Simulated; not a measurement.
Runs of the program on NiO2. It takes space group R-3m (No. 166, trigonal). Conventional cell: a = 2.804 Å, b = 2.804 Å, c = 20.923 Å, α = 90.00°, β = 90.00°, γ = 120.00°. Ni (site symmetry -3m) is surrounded by 6 O at 1.88 Å. O (site symmetry 3m) is surrounded by 3 Ni at 1.88 Å. The cell comes from a database or a generator and needn't be the stable form of this composition.

```tsv
task	level	potentials or basis	spin	U	cell	k mesh	cutoff (eV)	smearing	hubbard projectors	double counting	atoms under strain	other keys	gap on the mesh (eV)	pressure (GPa)	moment (μB)	largest force (eV/Å)
ladder of functionals	PBEsol+D3(BJ)+U	JTH PAW	collinear, ferromagnetic start	Ni d U = 3.5 eV	as given	11 × 11 × 11	2400	tetrahedron	atomic	amf	-	-	(a)	(b)	0.00	(d)
electrostatic potential	BLYP+D4	built-in PAW earlier set	collinear, ferromagnetic start	-	as given	11 × 11 × 11	930	gaussian 0.02 eV	-	-	-	hamiltonian.pseudopotentials = kind paw, source dft	1.39	3.4	0.00	0.27
relaxation of the atoms	LDA+U	built-in PAW polarizable	collinear, ferromagnetic start	Ni d U = 3 eV	atoms relaxed from: atoms moved at random, drawn with an rms of 0.02 Å	8 × 8 × 8	420	methfessel-paxton 0.01 eV	atomic	fll (the default)	-	-	1.56	-3.4	0.00	-
single point	r2SCAN+D3(BJ)-ATM+U	built-in PAW	collinear, ferromagnetic start	Ni d U = 4 eV	volume scaled by 1.08	11 × 11 × 11	500	methfessel-paxton 0.1 eV	all-electron-ortho-atomic	amf	-	-	1.96	-12.7	0.00	1.39
ladder of functionals	PBE+U	built-in PAW	collinear, ferromagnetic start	Ni d U = 6 eV	atoms moved at random, drawn with an rms of 0.15 Å	8 × 8 × 8	420	fermi-dirac 0.05 eV	all-electron-atomic	amf	-	-	1.33	-0.1	0.00	5.44
projected density of states	LDA+U	built-in PAW polarizable	collinear, random start	Ni d U = 3.0 eV	as given	11 × 11 × 11	420	tetrahedron	ortho-atomic	fll (the default)	-	scf.occupations.width = left out; …	1.71	-7.9	0.00	(c)
elastic constants	RPBE+D3(BJ)-ATM+U	built-in PAW	collinear, ferromagnetic start	Ni d U = 5.0 eV	as given	8 × 8 × 8	420	gaussian 0.01 eV	ortho-atomic (the default)	fll (the default)	clamped	kpoints.mp_grid.shift = [0.5, 0.5, 0.5]	1.89	0.4	0.00	0.34
```

Q: Fill in the values left out.

A: (a) 1.72; (b) -3.5; (c) 0.89; (d) 0.38.

Caveats: the magnetic or orbital state may not be the lowest (some runs); the starting moments weren't kept (some runs); the PAW data sets come from PBE, with cores solved anew for the run's functional, which leaves a small shift of forces and pressure (some runs); odd divisions of the mesh miss points on the zone boundary, where band edges often lie, so the gap on the mesh can be too wide (some runs); with tetrahedron occupations forces and stress needn't match the slope of the energy (some runs); the thresholds are loose for stress (some runs).

A k mesh can miss the band edges.

Run times: 7 timed runs behind this (inputs of 3 atoms) needed 31 s to 3 min of wall time each (median 70 s), on 2 threads of Arm Neoverse V2. For example: LDA+U relaxation, 3 min. Launch command: `dft run input.yaml --threads 2 --pin off --max-ram 5120MiB --backend cpu --events-out ev --progress --plain --runs-dir out`. The hosts were shared with other jobs. The program was a development build.
